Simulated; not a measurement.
# Re2C (P6_3/mmc): a series of runs

Runs on Re2C. Level: r2SCAN+U. Tasks: relaxation of cell and atoms.

Everything below comes from runs of the program. Logs are shortened: lines on timing, memory, paths and dates and some standing lists are left out, and cuts for length are marked.

## (1) The structure

It takes space group P6_3/mmc (No. 194, hexagonal). The conventional cell has a = 2.856 Å, b = 2.856 Å, c = 9.863 Å, α = 90.00°, β = 90.00°, γ = 120.00°. Around Re (site symmetry 3m) lie 3 C at 2.16 Å. C (site symmetry -6m2) has 6 Re at 2.16 Å as nearest neighbours.

The cell is a database's computed one.

## (2) Relaxation of cell and atoms, r2SCAN+U

File input.yaml:

```yaml
crystal:
  lattice:
    - [2.8557741595, 0.0, 0.0]
    - [-1.4278870797, 2.4731729696, 0.0]
    - [0.0, 0.0, 9.86285972]
  atoms:
    - { symbol: Re, position: [0.3333333333, 0.6666666667, 0.89165019] }
    - { symbol: Re, position: [0.6666666667, 0.3333333333, 0.39165019] }
    - { symbol: Re, position: [0.6666666667, 0.3333333333, 0.10834981] }
    - { symbol: Re, position: [0.3333333333, 0.6666666667, 0.60834981] }
    - { symbol: C, position: [0.6666666667, 0.3333333333, 0.75] }
    - { symbol: C, position: [0.3333333333, 0.6666666667, 0.25] }
hamiltonian:
  xc: r2scan
  pseudopotentials: { kind: paw }
  hubbard: { sites: [{ species: Re, l: d, u_eff: 6.0 }] }
kpoints:
  mp_grid: { grid: [11, 11, 3] }
scf:
  occupations: { method: fermi_dirac, width: 0.05 }
output:
  forces: true
  stress: true
  eigenvalues: true
  write_density: true
  write_potential: true
  elf: true
  volumetric_format: npy
relax:
  f_tol: 0.01
  max_steps: 40
  cell: { stress_tol: 0.05 }
```

Potentials or basis: built-in PAW.

The run is started by

```sh
$ dft run input.yaml --threads 2 --pin off --max-ram 5632MiB --backend cpu --events-out ev --progress --plain --runs-dir out
```

Standard output:

```text
Warning: RAYON_NUM_THREADS=2 ignored (pool sized by the plan → 2); use --threads N
Re: projections on atomic orbitals take those of the free atom [Kr 4d10 4f14] 5s2 5p6 5d5 6s2, of charge +0.00 (hamiltonian.pseudopotentials.projection_atoms); the dataset's partial waves leave at most 7.1e-5 of an orbital's norm unspanned inside its sphere
C: projections on atomic orbitals take those of the free atom [He] 2s2 2p2, of charge +0.00 (hamiltonian.pseudopotentials.projection_atoms); the dataset's partial waves leave at most 3.7e-9 of an orbital's norm unspanned inside its sphere
Engine: dft, x86_64-unknown-linux-gnu
Pseudopotentials: kind: paw
Pseudopotential: Re, paw, valence charge 15, recommended cutoff 500 eV (meta_gga), Re.paw
Pseudopotential: C, paw, valence charge 4, recommended cutoff 500 eV (meta_gga), C.paw
Functional definition: r2SCAN
  parameter k0 = 0.174
  parameter k1 = 0.065
  parameter a1 = 4.9479
  exchange = r2scan_x(k0 = k0, k1 = k1, a1 = a1)
  correlation = r2scan_c
Crystal: 6 atoms, lattice volume = 69.660 Å³
Basis set: ecut = 500 eV, 1751 PW (Γ), exchange–correlation on 96×96×288 points (64 copies of the dense FFT grid, shifted against one another)
Bands: 41, of which v1, the nominal top of the filled ones, is band 34 counted from 1 (33 counted from 0)
Symmetry: 24 space group operations
Space group: P63/mmc (ITA 194), of the structure as read, at distance tolerance 4.1e-5 Å
k-points: 32 of 363
Non-local potential: Re, projectors of the file, l = 0: 3, l = 1: 2, l = 2: 2, l = 3: 1
Non-local potential: C, projectors of the file, l = 0: 2, l = 1: 2, l = 2: 1
PAW form: soft (Blöchl's): semilocal exchange-correlation on the pseudo side does not see the compensation charge
PAW frozen core: Re, regenerated for the run's functional (the file was generated under x = pbe(κ = 0.804, μ = 0.2195149727645171), c = pbe(β = 0.06672455060314922))
PAW frozen core: C, regenerated for the run's functional (the file was generated under x = pbe(κ = 0.804, μ = 0.2195149727645171), c = pbe(β = 0.06672455060314922))
PAW one-centre angular grid: Re, 590 points (default); XC on 160 Gauss nodes
PAW one-centre angular grid: C, 302 points (default); XC on 239 of its mesh's 2573 points in the sphere
Initial density: superposition of atomic densities (chi_scale 0.1, normalization cell, long waves of neutral atoms under a Hubbard term (reshape's long-wave potential 0.05 eV rms, cloud 2.27 Å wide))
Initial wavefunctions: pseudopotential atomic-orbital guess
Functional: x = r2scan, c = r2scan; τ floored in thin density (d = 2e-4 eV/Å³)
SCF iter   1: F=—  HF=-43997.519774 eV  |F-HF|=—  |Δ(HF+E_count)|=         —  Δρ=7.13e-2  dr2=3.68e0  dr2_τ=6.04e-1  ethr=3.10e-3  ⟨swp⟩=6.0  Hψ=4671  notcnv=0
[... 64 lines left out ...]
Fermi energy:    22.634110 eV
--- Per-component energies (eV) ---
  E_band       = -337.286695
  E_kinetic    = 2351.737133
  E_local      = -3266.820801  (includes V_loc(G=0)·N_el)
  E_nonlocal   = 247.854893
  E_hartree    = 1170.902711
  E_xc         = -1645.385399
  E_vxc        = -1497.038772  (∫ρ·V_xc dr)
  E_hubbard    = 28.213886  (on-site DFT+U / exact-exchange correction)
  E_vhub       = -13.958874  (the Hubbard potential's part of the band-sum identity)
  E_paw        = -34957.053910  (= ΣΔE_a)
  E_vpaw       = -578.558830  (= ΣTr[D̂ρ^β])
  E_aug_tail   = -0.000132  (compensation charges beyond the density's cutoff)
  E_vtau       = 77.693255  (kinetic-family band-sum trace: ∫τ·v_τ [+ j·A + Jᵃ·Aᵃ] dr)
  E_ewald      = -7925.883122
  E_core_change = -1.933030  (= ΣΔE_core)
  E_smearing   = -0.014972  (= −TS)
  E_closure    = 0.000000  (closes the sum)
  Σ components = -43998.382742   (vs F -43998.382742, Δ=0.00e0)
--- Forces (eV/Å), atoms counted from 1 ---
  atom   1  Re    -0.00000000     0.00000000     0.00049993
  atom   2  Re     0.00000000    -0.00000000     0.00049993
  atom   3  Re     0.00000000    -0.00000000    -0.00049993
  atom   4  Re    -0.00000000     0.00000000    -0.00049993
  atom   5  C      0.00000000    -0.00000000    -0.00000000
  atom   6  C      0.00000000     0.00000000     0.00000000
  max |Σ_I F_I| component: 7.86e-17 eV/Å
--- Stress (GPa, compression-positive) ---
       -0.022698      -0.000000       0.000000
       -0.000000      -0.022698      -0.000000
        0.000000      -0.000000       0.028323
  P = ⅓ Tr σ = -0.0057 GPa (-0.057 kbar)
--- Band table (eV; the first three rows and the last of 32) ---
  k-point 0: bands = ["-59.2045", "-59.1846", "-59.1222", "-59.1050", "-21.1485", "-20.7926", "-20.4430", "-20.1453", "-20.1453", "-20.1123", "-20.1123", "-20.0559", "-20.0173", "-20.0173", "-19.9826", "-19.9826", "7.6682", "8.3749", "12.8828", "14.1389", "16.5304", "17.1970", "18.4820", "18.4820", "19.0197", "19.0197", "19.7799", "20.0736", "20.0736", "20.0835", "20.0835", "20.3556", "20.3556", "20.8853", "22.4430", "22.4430", "23.3006", "23.6302", "23.6302", "24.4938", "25.0414"]
  k-point 1: bands = ["-59.2002", "-59.1904", "-59.1170", "-59.1086", "-21.0870", "-20.9259", "-20.3019", "-20.1385", "-20.1385", "-20.1252", "-20.1224", "-20.1224", "-20.0068", "-20.0068", "-19.9898", "-19.9898", "7.8228", "8.1722", "13.2058", "13.8264", "16.6962", "17.0382", "18.5981", "18.5981", "18.8717", "18.8717", "19.8701", "19.8701", "19.9703", "19.9703", "20.0015", "20.5640", "21.0100", "21.0100", "21.9042", "21.9042", "23.6464", "24.0864", "24.0864", "24.2355", "24.7462"]
  k-point 2: bands = ["-59.1987", "-59.1789", "-59.1194", "-59.1017", "-21.1299", "-20.7775", "-20.4665", "-20.2046", "-20.1855", "-20.1639", "-20.1304", "-20.0784", "-20.0416", "-20.0279", "-20.0258", "-19.9927", "7.8631", "8.4951", "13.2043", "14.4122", "16.6704", "17.0037", "18.2921", "18.5791", "18.6876", "19.1964", "19.4412", "19.7786", "19.8467", "19.9302", "19.9856", "20.2621", "20.6050", "20.6410", "22.1429", "22.4627", "22.9788", "23.5054", "24.2535", "24.8270", "25.1175"]
  k-point 31: bands = ["-59.1079", "-59.1025", "-59.0843", "-59.0789", "-20.8740", "-20.8718", "-20.7874", "-20.7730", "-20.6743", "-20.6405", "-20.4656", "-20.4296", "-20.3713", "-20.3626", "-20.1932", "-20.1661", "10.4618", "10.4947", "14.7154", "14.9186", "15.9938", "16.0461", "16.7998", "16.9055", "17.8997", "18.1182", "18.5055", "18.6440", "19.4732", "19.6092", "20.2987", "20.7122", "22.0150", "22.9185", "24.5955", "24.7990", "25.4593", "25.6238", "26.3562", "26.8022", "26.8090"]
Occupation matrices written to <dir>
--- Relaxed structure (4 steps of the walk, 4 accepted, 1 SCFs on fresh bases) ---
  F+E_penalty+E_count = -43998.38274191 eV   max|allowed force component| = 4.999e-4 eV/Å   (the final SCF, on the basis selected at the relaxed cell)
  cell:  # Å, volume = 69.0615 Å³
    - [2.848536387615316, -2.8794208905868492e-11, 2.6734204872103758e-34]
    - [-1.4242681937827213, 2.466904875293617, 2.1361648418538086e-34]
    - [9.233072983241954e-34, 1.3849609474862931e-33, 9.827922751298987]
  atoms:
    - { symbol: Re, position: [0.3333333333333333, 0.6666666666666667, 0.8912725236172915] }
    - { symbol: Re, position: [0.6666666666666666, 0.33333333333333337, 0.3912725236172915] }
    - { symbol: Re, position: [0.6666666666666666, 0.33333333333333337, 0.10872747638270859] }
    - { symbol: Re, position: [0.3333333333333333, 0.6666666666666667, 0.6087274763827086] }
    - { symbol: C, position: [0.6666666666666666, 0.33333333333333337, 0.75] }
    - { symbol: C, position: [0.3333333333333333, 0.6666666666666667, 0.25] }
```

rho_z.tsv:

```text
# z_ang	rho[e/angstrom^3]
# format = dft-planar-average/11
# lattice	2.848536388	-0.000000000	0.000000000
# lattice	-1.424268194	2.466904875	0.000000000
# lattice	0.000000000	0.000000000	9.827922751
# sites	6
# site	75	0.000000000	1.644603250	8.759357512
# site	75	1.424268194	0.822301625	3.845396137
# site	75	1.424268194	0.822301625	1.068565239
# site	75	0.000000000	1.644603250	5.982526614
# site	6	1.424268194	0.822301625	7.370942063
# site	6	0.000000000	1.644603250	2.456980688
0.000000	3.981190e-1
0.136499	4.236095e-1
0.272998	5.141126e-1
0.409497	6.959913e-1
0.545996	9.690980e-1
0.682495	1.275932e0
[... 64 lines left out ...]
9.554925	5.141126e-1
9.691424	4.236095e-1
```

Wall time 19 s (2 threads of Intel Xeon 6975P-C (Granite Rapids), shared host); peak memory 0.72 GiB.

Results:

* Free energy: -43998.3827 eV
* Relaxed volume: 11.51 Å³/atom
* Relaxed cell: a = 2.849 Å, b = 2.849 Å, c = 9.828 Å, α = 90.00°, β = 90.00°, γ = 120.00°
* Space group after relaxing (to 0.05 Å): P6_3/mmc (No. 194)
* Energy gained by relaxing: 1.5 meV/atom
* Ionic steps: 5
* Pressure after relaxing: 0.0 GPa
* Band gap on the k mesh: none (metal or under the smearing width)

Step by step:
```tsv
step	energy change (eV)	largest force (eV/Å)	volume (Å³)
1	0.0000	0.2259	69.66
2	-0.0040	0.0738	68.56
3	-0.0090	0.0060	69.07
4	-0.0090	0.0005	69.06
5	-0.0089	0.0005	69.06
```

Final structure:
```
Re C
1.0
     2.84854    0.00000    0.00000
    -1.42427    2.46690    0.00000
     0.00000    0.00000    9.82792
Re C
4 2
Direct
  0.33333 0.66667 0.89127
  0.66667 0.33333 0.39127
  0.66667 0.33333 0.10873
  0.33333 0.66667 0.60873
  0.66667 0.33333 0.75000
  0.33333 0.66667 0.25000
```

Levels at points of the mesh, in eV from the Fermi level:
```
           k point  band 32  band 33  band 34  band 35  band 36  band 37
(0.00, 0.00, 0.00)    -2.28    -2.28    -1.75    -0.19    -0.19     0.67
```

Eigenvalues of the final occupation matrices:
```
  site  spin  trace               eigenvalues
site 1     1   2.93  0.50 0.50 0.55 0.69 0.69
site 2     1   2.93  0.50 0.50 0.55 0.69 0.69
site 3     1   2.93  0.50 0.50 0.55 0.69 0.69
site 4     1   2.93  0.50 0.50 0.55 0.69 0.69
```

Caveat: the plane-wave basis is chosen anew once the cell has moved, so the energies of steps on either side of that aren't comparable; U without spin polarisation on a metal has little footing; the PAW data sets come from PBE, with cores solved anew for the run's functional, which leaves a small shift of forces and pressure; the U is typed as a test and isn't derived for this compound.

## (3) Relaxation of cell and atoms, r2SCAN+U

Changes to input.yaml since step 2:

```diff
@@ -15,3 +15,3 @@
   pseudopotentials: { kind: paw }
-  hubbard: { sites: [{ species: Re, l: d, u_eff: 6.0 }] }
+  hubbard: { sites: [{ species: Re, l: d, u_eff: 8.0 }] }
 kpoints:
@@ -24,6 +24,2 @@
   eigenvalues: true
-  write_density: true
-  write_potential: true
-  elf: true
-  volumetric_format: npy
 relax:
```

Potentials or basis: built-in PAW.

The run is started by

```sh
$ dft run input.yaml --threads 2 --pin off --max-ram 5632MiB --backend cpu --events-out ev --progress --plain --runs-dir out
```

Run time: 22 s. Hardware: 2 threads of Intel Xeon 6975P-C (Granite Rapids), shared host; peak memory 0.72 GiB.

Results (log left out):

```
Free energy               : -43989.1094 eV
Energy gained by relaxing : 1.7 meV/atom
Ionic steps               : 5
Pressure after relaxing   : 0.0 GPa
Band gap on the k mesh    : none (metal or under the smearing width)
```

Step by step:
| step | energy change (eV) | largest force (eV/Å) | volume (Å³) |
| --- | --- | --- | --- |
| 1 | 0.0000 | 0.4952 | 69.66 |
| 2 | -0.0099 | 0.0175 | 69.66 |
| 3 | -0.0100 | 0.0005 | 69.66 |
| 4 | -0.0100 | 0.0001 | 69.65 |
| 5 | -0.0100 | 0.0001 | 69.65 |

Final structure:
```
Re C
1.0
     2.85639    0.00000    0.00000
    -1.42820    2.47371    0.00000
     0.00000    0.00000    9.85786
Re C
4 2
Direct
  0.33333 0.66667 0.89064
  0.66667 0.33333 0.39064
  0.66667 0.33333 0.10936
  0.33333 0.66667 0.60936
  0.66667 0.33333 0.75000
  0.33333 0.66667 0.25000
```

Levels at points of the mesh, in eV from the Fermi level:
```tsv
k point	band 32	band 33	band 34	band 35	band 36	band 37
(0.00, 0.00, 0.00)	-2.21	-2.21	-1.56	-0.62	-0.62	1.03
```

Eigenvalues of the final occupation matrices:
```csv
site,spin,trace,eigenvalues
site 1,1,2.94,0.47 0.47 0.52 0.74 0.74
site 2,1,2.94,0.47 0.47 0.52 0.74 0.74
site 3,1,2.94,0.47 0.47 0.52 0.74 0.74
site 4,1,2.94,0.47 0.47 0.52 0.74 0.74
```

Caveat: the plane-wave basis is chosen anew once the cell has moved, so the energies of steps on either side of that aren't comparable; U without spin polarisation on a metal has little footing; the PAW data sets come from PBE, with cores solved anew for the run's functional, which leaves a small shift of forces and pressure; the U is typed as a test and isn't derived for this compound.
